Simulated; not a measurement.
# TaS2 (P6_3/mmc): a series of runs

One crystal, TaS2, is run at these levels: PBE+D3(BJ); tasks: single point, equation of state.

Everything below comes from runs of the program. Logs are shortened: lines on timing, memory, paths and dates and some standing lists are left out, and cuts for length are marked.

### Step 1. The crystal as given

Symmetry: P6_3/mmc, No. 194, hexagonal system. The conventional cell has a = 3.339 Å, b = 3.339 Å, c = 12.551 Å, α = 90.00°, β = 90.00°, γ = 120.00°. Ta (site symmetry -6m2) is surrounded by 6 S at 2.47 Å. S (site symmetry 3m) is surrounded by 3 Ta at 2.47 Å.

The cell is a database's computed one.

### Step 2. Single point, PBE+D3(BJ), 18.98 Å³/atom (volume scaled by 0.94)

File input.yaml:

```yaml
crystal:
  lattice:
    - [3.2703680265, 0.0, 0.0]
    - [-1.6351840132, 2.8322217906, 0.0]
    - [0.0, 0.0, 12.2948572403]
  atoms:
    - { symbol: Ta, position: [0.0, 0.0, 0.75] }
    - { symbol: Ta, position: [0.0, 0.0, 0.25] }
    - { symbol: S, position: [0.3333333333, 0.6666666667, 0.37346722] }
    - { symbol: S, position: [0.6666666667, 0.3333333333, 0.87346722] }
    - { symbol: S, position: [0.6666666667, 0.3333333333, 0.62653278] }
    - { symbol: S, position: [0.3333333333, 0.6666666667, 0.12653278] }
hamiltonian:
  xc: pbe
  pseudopotentials: { kind: paw }
  dispersion: d3bj
kpoints:
  mp_grid: { grid: [9, 9, 3] }
scf:
  occupations: { method: fermi_dirac, width: 0.05 }
output:
  forces: true
  stress: true
  eigenvalues: true
```

Potentials or basis: built-in PAW.

Started as:

```sh
> dft run input.yaml --threads 2 --pin off --max-ram 5120MiB --backend cpu --events-out ev --progress --plain --runs-dir out
```

Output:

```text
Warning: RAYON_NUM_THREADS=2 ignored (pool sized by the plan → 2); use --threads N
Engine: dft, aarch64-unknown-linux-gnu
Pseudopotentials: kind: paw
Pseudopotential: Ta, paw, valence charge 13, recommended cutoff 420 eV (normal), Ta.paw
Pseudopotential: S, paw, valence charge 6, recommended cutoff 420 eV (normal), S.paw
Functional definition: PBE
  parameter kappa = 0.804
  parameter beta = 0.06672455060314922
  exchange = pbe_x(kappa = kappa, mu = beta*pi^2/3)
  correlation = pbe_c(beta = beta)
Crystal: 6 atoms, lattice volume = 113.880 Å³
Basis set: ecut = 420 eV, 2297 PW (Γ), exchange–correlation on 48×48×180 points (8 copies of the dense FFT grid, shifted against one another)
Bands: 31, of which v1, the nominal top of the filled ones, is band 25 counted from 1 (24 counted from 0)
Symmetry: 24 space group operations
Space group: P63/mmc (ITA 194), of the structure as read, at distance tolerance 4.8e-5 Å
k-points: 24 of 243
Non-local potential: Ta, projectors of the file, l = 0: 3, l = 1: 2, l = 2: 2, l = 3: 1
Non-local potential: S, projectors of the file, l = 0: 2, l = 1: 2, l = 2: 2
PAW form: soft (Blöchl's): semilocal exchange-correlation on the pseudo side does not see the compensation charge
PAW one-centre angular grid: Ta, 590 points (default); XC on 64 Gauss nodes
PAW one-centre angular grid: S, 110 points (default); XC on 64 Gauss nodes
Initial density: superposition of atomic densities (neutral atoms: chi_scale 0, normalization atom), corrected by the library's trained network
Initial wavefunctions: pseudopotential atomic-orbital guess
Functional: x = pbe(κ = 0.804, μ = 0.2195149727645171), c = pbe(β = 0.06672455060314922)
SCF iter   1: F=—  HF=-23481.321964 eV  |F-HF|=—  |Δ(HF+E_count)|=         —  Δρ=3.47e-3  dr2=4.35e-3  ethr=1.77e-3  ⟨swp⟩=6.0  Hψ=3435  notcnv=0  defer=2
preconditioner: auto → LDOS  [metal: Δε(μ)=0.122 eV  Ē_g=8.530 eV  σ=0.050 eV  W_gap=0.47  n_scr=26 (ndim 8)  ℏωp=20.3 eV  f_vac=0.016  D(μ)=4.10/eV (n_scr^D=38)  β→1.0]
SCF iter   2: F=—  HF=-23481.328898 eV  |F-HF|=—  |Δ(HF+E_count)|=   6.93e-3  Δρ=5.78e-4  dr2=3.54e-4  ethr=8.71e-6  ⟨swp⟩=2.0  Hψ=1627  notcnv=0  defer=23
SCF iter   3: F=—  HF=-23481.328989 eV  |F-HF|=—  |Δ(HF+E_count)|=   9.13e-5  Δρ=3.11e-4  dr2=1.84e-4  ethr=7.07e-7  ⟨swp⟩=2.0  Hψ=1128  notcnv=0  defer=23
SCF iter   4: F=—  HF=-23481.328937 eV  |F-HF|=—  |Δ(HF+E_count)|=   5.24e-5  Δρ=5.78e-5  dr2=2.76e-6  ethr=3.67e-7  ⟨swp⟩=2.0  Hψ=1127  notcnv=0  defer=23
SCF iter   5: F=—  HF=-23481.328796 eV  |F-HF|=—  |Δ(HF+E_count)|=   1.40e-4  Δρ=1.39e-5  dr2=2.66e-7  ethr=5.52e-9  ⟨swp⟩=2.0  Hψ=1119  notcnv=0  defer=23
SCF iter   6: F=-23481.328796 eV  HF=-23481.328796 eV  |F-HF|=4.58e-10  |Δ(HF+E_count)|=   8.80e-8  Δρ=2.86e-6  dr2=9.31e-9  ethr=2.00e-10  ⟨swp⟩=10.0  Hψ=3102  notcnv=0
SCF 1 converged in 6 iterations: F = -23481.328796 eV  dr2 = 9.31e-9
SCF converged after 6 iterations
Free energy (F): -23481.328796 eV
Harris-Foulkes:  -23481.328796 eV  (|F-HF|=4.58e-10)
Internal energy: -23481.294410 eV  (E = F + TS)
E sigma→0 (E₀):  -23481.311603 eV
Entropy (-TS):   -0.034387 eV (-5.731 meV/atom)
Fermi energy:    9.826900 eV
--- Per-component energies (eV) ---
  E_band       = -370.788297
  E_kinetic    = 1170.759170
  E_local      = -3041.001911  (includes V_loc(G=0)·N_el)
  E_nonlocal   = 143.936745
  E_hartree    = 1183.529821
  E_xc         = -830.045226
  E_vxc        = -764.040298  (∫ρ·V_xc dr)
  E_paw        = -19195.687292  (= ΣΔE_a)
  E_vpaw       = -247.500150  (= ΣTr[D̂ρ^β])
  E_aug_tail   = 0.000303  (compensation charges beyond the density's cutoff)
  E_ewald      = -2910.316554
  E_disp       = -2.469465  (pairwise vdW)
  E_smearing   = -0.034387  (= −TS)
  E_closure    = 0.000000  (closes the sum)
  Σ components = -23481.328796   (vs F -23481.328796, Δ=0.00e0)
--- Forces (eV/Å), atoms counted from 1 ---
  atom   1  Ta     0.00000000    -0.00000000    -0.00000000
  atom   2  Ta    -0.00000000     0.00000000     0.00000000
  atom   3  S     -0.00000000     0.00000000     1.24207109
  atom   4  S      0.00000000    -0.00000000     1.24207109
  atom   5  S      0.00000000    -0.00000000    -1.24207109
  atom   6  S     -0.00000000     0.00000000    -1.24207109
  max |Σ_I F_I| component: 1.85e-17 eV/Å
--- Stress (GPa, compression-positive) ---
        6.165803       0.000000       0.000000
        0.000000       6.165803      -0.000000
        0.000000      -0.000000       8.192573
  P = ⅓ Tr σ = 6.8414 GPa (68.414 kbar)
--- Band table (eV; the first three rows and the last of 24) ---
  k-point 0: bands = ["-57.8736", "-57.8736", "-24.4725", "-24.4724", "-24.3061", "-24.3061", "-24.3061", "-24.3061", "-4.6530", "-4.4678", "-2.9556", "-2.5857", "3.5075", "4.4844", "7.1873", "7.1873", "7.2112", "7.2112", "7.3832", "8.4409", "8.4409", "8.4620", "8.4620", "9.4637", "10.5567", "11.6397", "13.2024", "13.2024", "13.3532", "13.3532", "13.4480"]
  k-point 1: bands = ["-57.8736", "-57.8736", "-24.4724", "-24.4724", "-24.3061", "-24.3061", "-24.3061", "-24.3061", "-4.6121", "-4.5204", "-2.8591", "-2.6751", "3.7107", "4.1850", "7.1932", "7.1932", "7.2052", "7.2052", "7.8470", "8.4463", "8.4463", "8.4569", "8.4569", "8.7953", "11.0224", "11.4855", "13.2263", "13.2263", "13.2929", "13.2929", "13.4916"]
  k-point 2: bands = ["-57.8714", "-57.8714", "-24.4635", "-24.4634", "-24.3522", "-24.3521", "-24.3164", "-24.3164", "-4.4630", "-4.2787", "-2.8962", "-2.5472", "3.7278", "4.6973", "6.6709", "6.7109", "7.0202", "7.3547", "7.3880", "7.8858", "8.1381", "8.1884", "8.4879", "9.5420", "10.4739", "11.1482", "13.0659", "13.2147", "13.2825", "13.3291", "13.4442"]
  k-point 23: bands = ["-57.8527", "-57.8527", "-24.5969", "-24.5969", "-24.5462", "-24.5462", "-24.3859", "-24.3858", "-2.3777", "-2.3777", "-2.1731", "-2.1731", "4.5187", "4.5187", "4.8743", "4.9862", "5.6806", "5.6806", "6.2533", "6.2533", "6.9341", "7.1449", "8.0467", "8.0467", "10.5760", "10.5760", "12.3007", "12.3200", "14.1403", "14.1403", "15.2147"]
```

Run time: 2.3 s. Hardware: 2 threads of Arm Neoverse V2, shared host; peak memory 0.39 GiB.

What came out:

```
Free energy            : -23481.3288 eV
Pressure               : 6.8 GPa
Largest force          : 1.242 eV/Å
Band gap on the k mesh : none (metal or under the smearing width)
```

Caveat: forces of over 1 eV/Å show positions far from the minimum, so gaps and moduli don't describe the material at rest.

### Step 3. Single point, PBE+D3(BJ), 19.38 Å³/atom (volume scaled by 0.96)

Edit input.yaml of step 2 so:

```diff
@@ -2,5 +2,5 @@
   lattice:
-    - [3.2703680265, 0.0, 0.0]
-    - [-1.6351840132, 2.8322217906, 0.0]
-    - [0.0, 0.0, 12.2948572403]
+    - [3.293399546, 0.0, 0.0]
+    - [-1.646699773, 2.8521676717, 0.0]
+    - [0.0, 0.0, 12.3814435947]
   atoms:
@@ -24 +24,5 @@
   eigenvalues: true
+  write_density: true
+  write_potential: true
+  elf: true
+  volumetric_format: npy
```

Potentials or basis: built-in PAW.

Started as:

```sh
> dft run input.yaml --threads 2 --pin off --max-ram 5120MiB --backend cpu --events-out ev --progress --plain --runs-dir out
```

It took 3.2 s on 2 threads of Arm Neoverse V2, shared host; peak memory 0.39 GiB.

The run converged. Its results:

* Free energy: -23481.4077 eV
* Pressure: 3.7 GPa
* Largest force: 0.870 eV/Å
* Band gap on the k mesh: none (metal or under the smearing width)

### Step 4. Single point, PBE+D3(BJ), 19.79 Å³/atom (volume scaled by 0.98)

Edit input.yaml of step 3 so:

```diff
@@ -2,5 +2,5 @@
   lattice:
-    - [3.293399546, 0.0, 0.0]
-    - [-1.646699773, 2.8521676717, 0.0]
-    - [0.0, 0.0, 12.3814435947]
+    - [3.3161133641, 0.0, 0.0]
+    - [-1.6580566821, 2.8718384152, 0.0]
+    - [0.0, 0.0, 12.4668355593]
   atoms:
@@ -24,5 +24 @@
   eigenvalues: true
-  write_density: true
-  write_potential: true
-  elf: true
-  volumetric_format: npy
```

Started as:

```sh
> dft run input.yaml --threads 2 --pin off --max-ram 5120MiB --backend cpu --events-out ev --progress --plain --runs-dir out
```

Wall time 2.4 s (2 threads of Arm Neoverse V2, shared host); peak memory 0.39 GiB.

It converged, with:

```yaml
Free_energy: -23481.4408 eV
Pressure: 0.8 GPa
Largest_force: 0.526 eV/Å
Band_gap_on_the_k_mesh: none (metal or under the smearing width)
```

### Step 5. Single point, PBE+D3(BJ), 20.19 Å³/atom

Edit input.yaml of step 4 so:

```diff
@@ -2,5 +2,5 @@
   lattice:
-    - [3.3161133641, 0.0, 0.0]
-    - [-1.6580566821, 2.8718384152, 0.0]
-    - [0.0, 0.0, 12.4668355593]
+    - [3.3385202152, 0.0, 0.0]
+    - [-1.6692601076, 2.8912433174, 0.0]
+    - [0.0, 0.0, 12.55107349]
   atoms:
```

Started as:

```sh
> dft run input.yaml --threads 2 --pin off --max-ram 5120MiB --backend cpu --events-out ev --progress --plain --runs-dir out
```

It took 2.4 s on 2 threads of Arm Neoverse V2, shared host; peak memory 0.39 GiB.

It converged, with:

```yaml
Free_energy: -23481.4327 eV
Pressure: -1.8 GPa
Largest_force: 0.207 eV/Å
Band_gap_on_the_k_mesh: none (metal or under the smearing width)
```

### Step 6. Single point, PBE+D3(BJ), 20.60 Å³/atom (volume scaled by 1.02)

Edit input.yaml of step 5 so:

```diff
@@ -2,5 +2,5 @@
   lattice:
-    - [3.3385202152, 0.0, 0.0]
-    - [-1.6692601076, 2.8912433174, 0.0]
-    - [0.0, 0.0, 12.55107349]
+    - [3.3606302649, 0.0, 0.0]
+    - [-1.6803151325, 2.9103911822, 0.0]
+    - [0.0, 0.0, 12.6341956044]
   atoms:
```

Potentials or basis: built-in PAW.

Started as:

```sh
> dft run input.yaml --threads 2 --pin off --max-ram 5120MiB --backend cpu --events-out ev --progress --plain --runs-dir out
```

Run time: 2.2 s. Hardware: 2 threads of Arm Neoverse V2, shared host; peak memory 0.4 GiB.

It converged, with:

| Item | Value |
| --- | --- |
| Free energy | -23481.3876 eV |
| Pressure | -4.1 GPa |
| Largest force | 0.089 eV/Å |
| Band gap on the k mesh | none (metal or under the smearing width) |

### Step 7. Single point, PBE+D3(BJ), 21.00 Å³/atom (volume scaled by 1.04)

Edit input.yaml of step 6 so:

```diff
@@ -2,5 +2,5 @@
   lattice:
-    - [3.3606302649, 0.0, 0.0]
-    - [-1.6803151325, 2.9103911822, 0.0]
-    - [0.0, 0.0, 12.6341956044]
+    - [3.3824531509, 0.0, 0.0]
+    - [-1.6912265754, 2.9292903558, 0.0]
+    - [0.0, 0.0, 12.7162381344]
   atoms:
```

Started as:

```sh
> dft run input.yaml --threads 2 --pin off --max-ram 5120MiB --backend cpu --events-out ev --progress --plain --runs-dir out
```

Wall time 2.5 s (2 threads of Arm Neoverse V2, shared host); peak memory 0.4 GiB.

Results (log left out):

- Free energy: -23481.3091 eV
- Pressure: -6.2 GPa
- Largest force: 0.364 eV/Å
- Band gap on the k mesh: none (metal or under the smearing width)

### Step 8. Single point, PBE+D3(BJ), 21.40 Å³/atom (volume scaled by 1.06)

Edit input.yaml of step 7 so:

```diff
@@ -2,5 +2,5 @@
   lattice:
-    - [3.3824531509, 0.0, 0.0]
-    - [-1.6912265754, 2.9292903558, 0.0]
-    - [0.0, 0.0, 12.7162381344]
+    - [3.4039980193, 0.0, 0.0]
+    - [-1.7019990097, 2.9479487592, 0.0]
+    - [0.0, 0.0, 12.7972354656]
   atoms:
```

Started as:

```sh
> dft run input.yaml --threads 2 --pin off --max-ram 5120MiB --backend cpu --events-out ev --progress --plain --runs-dir out
```

It took 2.5 s on 2 threads of Arm Neoverse V2, shared host; peak memory 0.41 GiB.

Results (log left out):

| Quantity | Value |
| --- | --- |
| Free energy | -23481.2006 eV |
| Pressure | -8.1 GPa |
| Largest force | 0.619 eV/Å |
| Band gap on the k mesh | none (metal or under the smearing width) |

### Step 9. Equation of state, PBE+D3(BJ)

Potentials or basis: built-in PAW.

This step only gathers the single runs of the series.

Results:

| Property | Result |
| --- | --- |
| Equilibrium volume | 19.90 Å³/atom |
| Bulk modulus at fixed shape and positions | 130 GPa |
| Pressure derivative of the bulk modulus | 4.2 |

Energy against volume, from the lowest point:
```csv
volume (Å³/atom),energy (meV/atom)
18.980,18.67
19.384,5.52
19.788,0.00
20.191,1.35
20.595,8.87
20.999,21.96
21.403,40.04
```

Caveat: the cell was scaled at fixed shape and fractional positions, which overstates the stiffness of a crystal with free parameters, most of all of layers and chains. The run has no spin-orbit coupling, so splittings on Ta are missing.
